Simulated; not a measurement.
Input and command of a plane-wave DFT calculation:

```yaml
crystal:
  lattice:
    - [-1.9447789286, 1.9447789286, 3.1957860527]
    - [1.9447789286, -1.9447789286, 3.1957860527]
    - [1.9447789286, 1.9447789286, -3.1957860527]
  atoms:
    - { symbol: Ca, position: [0.0, 0.0, 0.0] }
    - { symbol: C, position: [0.5985939579, 0.5985939579, 0.0] }
    - { symbol: C, position: [0.4014060421, 0.4014060421, 0.0] }
basis:
  ecutwfc: 420
kpoints:
  mp_grid: { grid: [10, 10, 10] }
hamiltonian:
  xc: pbe
scf:
  occupations: { method: gaussian, width: 0.05 }
output:
  forces: true
  stress: true
  eigenvalues: true
  write_density: true
  write_potential: true
  elf: true
  volumetric_format: npy
```

```bash
dft run input.yaml --threads 2 --pin off --max-ram 5120MiB --backend cpu --events-out ev --progress --plain --runs-dir out
```

Processor: Arm Neoverse V1, 2 threads, on a host shared with other jobs.

Problem. How long does it run, and how much memory does it take?

Solution. About 2.9 s on 2 threads of Arm Neoverse V1, on a shared host, peak memory 0.34 GiB. It solves 13 bands at 102 k points (the mesh reduced by the symmetry that the task leaves, which can be less than the crystal's) with about 951 plane waves, in 7 SCF iterations.
